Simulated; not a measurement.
**Band structure of Ca$_{3}$PN**

```yaml
crystal:
  lattice:
    - [4.73000, 0.00000, 0.00000]
    - [0.00000, 4.73000, 0.00000]
    - [0.00000, 0.00000, 4.73000]
  atoms:
    - { symbol: Ca, position: [0.00000, 0.50000, 0.50000] }
    - { symbol: Ca, position: [0.50000, 0.00000, 0.50000] }
    - { symbol: Ca, position: [0.50000, 0.50000, 0.00000] }
    - { symbol: P, position: [0.00000, 0.00000, 0.00000] }
    - { symbol: N, position: [0.50000, 0.50000, 0.50000] }
```

Atom numbers follow the list: Ca1, Ca2, Ca3, P4, N5.

The cell is COD entry 1527232, as deposited and not checked against the literature; nothing was relaxed.

Level of theory: DFT, PBE, all-electron LAPW, scalar-relativistic.

Settings: a Γ-centred 4×4×4 k mesh, Fermi–Dirac smearing of 0.01 eV, basis error target 0.5 meV/atom, no spin polarisation.

Points in fractions of the reciprocal vectors of this cell: Γ (0, 0, 0), X (0, 0.5, 0), M (0.5, 0.5, 0), R (0.5, 0.5, 0.5). The path joins them by straight lines in the order Γ–X–M–Γ–R–X–R–M; legs that retrace an earlier one aren't tabulated. Energies are in eV from the top of the valence band.

Metal or insulator at this level of theory?

An insulator or semiconductor: gap 0.83 eV, direct at Γ.

Tabulate bands 33 to 40, counted from the lowest band of the run, along the path.


```csv
k (1/Å),point,band 33,band 34,band 35,band 36,band 37,band 38,band 39,band 40
0.00,Γ,-1.23,-1.23,0.00,0.00,0.00,0.83,0.83,1.39
0.17,,-1.23,-1.23,-0.52,-0.19,-0.19,0.95,1.13,1.85
0.33,,-1.25,-1.23,-1.23,-0.54,-0.54,1.28,1.57,2.02
0.50,,-1.83,-1.21,-1.21,-0.83,-0.83,1.70,2.10,2.26
0.66,X,-2.05,-1.17,-1.17,-0.96,-0.96,1.93,2.39,2.44
0.83,,-2.22,-1.21,-1.19,-1.12,-1.00,2.10,2.49,2.67
1.00,,-2.57,-1.39,-1.32,-1.24,-1.10,2.48,2.75,3.22
1.16,,-2.88,-1.48,-1.42,-1.29,-1.19,3.02,3.03,3.05
1.33,M,-3.00,-1.46,-1.46,-1.31,-1.23,2.82,3.15,3.15
1.56,,-2.76,-1.54,-1.31,-1.29,-1.14,2.67,2.87,3.12
1.80,,-2.15,-1.46,-1.26,-0.89,-0.82,1.80,2.35,2.52
2.03,,-1.49,-1.24,-0.81,-0.35,-0.34,1.13,1.51,1.86
2.27,Γ,-1.23,-1.23,0.00,0.00,0.00,0.83,0.83,1.39
2.56,,-1.60,-1.51,-0.96,-0.47,-0.47,1.49,1.49,1.97
2.84,,-2.13,-2.13,-1.33,-1.17,-1.17,2.40,2.40,2.84
3.13,,-2.51,-2.51,-1.60,-1.60,-1.57,2.73,2.76,2.76
3.42,R,-2.67,-2.67,-1.70,-1.70,-1.70,2.49,2.49,2.49
3.65,,-2.63,-2.45,-1.65,-1.63,-1.60,2.64,2.70,2.71
3.89,,-2.65,-1.88,-1.50,-1.39,-1.38,2.81,2.99,3.02
4.12,,-2.33,-1.28,-1.25,-1.21,-1.09,2.27,2.58,2.82
4.36,X,-2.05,-1.17,-1.17,-0.96,-0.96,1.93,2.39,2.44
5.30,R,-2.67,-2.67,-1.70,-1.70,-1.70,2.49,2.49,2.49
5.46,,-2.72,-2.48,-1.67,-1.67,-1.65,2.55,2.61,2.61
5.63,,-2.84,-2.00,-1.59,-1.59,-1.52,2.70,2.89,2.89
5.79,,-2.95,-1.50,-1.50,-1.47,-1.38,2.81,3.10,3.10
5.96,M,-3.00,-1.46,-1.46,-1.31,-1.23,2.82,3.15,3.15
```

Time and hardware: the run behind this (5 atoms in its input) needed 26 s on 2 threads (processor not recorded). The program was a development build.
